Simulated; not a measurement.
**LaSb: the cell at several levels of theory**

An exercise on one series of results from a longer session: the logs are not shown, and one member is left open.

Code: an electronic-structure code. PAW datasets, plane waves, zero pressure. Computed at 0 K without zero-point motion; spin polarisation is off.

6 further runs of the same task are left out: 6 set aside as unsound or not needed.

### The system as given

The symmetry is Fm-3m (No. 225, cubic); a = 6.490 Å in the conventional setting, 34.17 Å³ an atom. Near La stand 6 Sb at 3.25 Å; near Sb stand 6 La at 3.25 Å.

As a file:

```
La Sb
1.0
     0.00000    3.24500    3.24500
     3.24500    0.00000    3.24500
     3.24500    3.24500    0.00000
La Sb
1 1
Direct
  0.00000 0.00000 0.00000
  0.50000 0.50000 0.50000
```

The first run:

Contents of input.yaml:

```yaml
crystal:
  lattice:
    - [0.0, 3.245, 3.245]
    - [3.245, 0.0, 3.245]
    - [3.245, 3.245, 0.0]
  atoms:
    - { symbol: La, position: [0.0, 0.0, 0.0] }
    - { symbol: Sb, position: [0.5, 0.5, 0.5] }
kpoints:
  mp_grid: { grid: [6, 6, 6] }
hamiltonian:
  xc: pbe
scf:
  occupations: { method: fermi_dirac, width: 0.02 }
relax:
  f_tol: 0.005
  cell: {}
```

The run is started by

```
dft run input.yaml --threads 2 --pin off --max-ram 4608MiB --backend cpu --events-out ev --progress --plain --runs-dir out
```

Among the steps run: PBE: cell and atoms; Relaxation with r2SCAN; PBEsol: cell and atoms; Relaxation with LDA; HSE06: cell and atoms.

One table of the session follows, with a row left open; its other results are not shown here.

```
 level  a (Å)  volume (Å³/atom)
   PBE  6.554            35.190
r2SCAN  6.563            35.332
PBEsol  6.457            33.658
   LDA      ?                 ?
 HSE06  6.533            34.848
```

**Question.** Estimate the row for LDA.

The run gave: a (Å): 6.406; volume (Å³/atom): 32.862. In the column «a (Å)» it is the lowest.

In words: The first relaxation changed the volume by +3.0 % from the start. LDA gives the smallest cell and r2SCAN the largest; they differ by 7.5 % in volume, a mean of 2.4 % in length. LDA's volume lies 6.6 % below PBE's. The meshes differ: PBE 6×6×6, r2SCAN 6×6×6, PBEsol 6×6×6, LDA 6×6×6, HSE06 4×4×4.

Limits of these values: Warnings in the runs' records: filled band counts differ across k points.

Wall times with 2 atoms in the input: LDA relaxation, 3.5 s; PBE relaxation, 3.5 s; PBEsol relaxation, 3.6 s; r2SCAN relaxation, 7.2 s; HSE06 relaxation, 52 s. They ran on 2 threads of Arm Neoverse V2. This isn't a like-for-like benchmark. The hosts were shared with other jobs. The program was a development build.
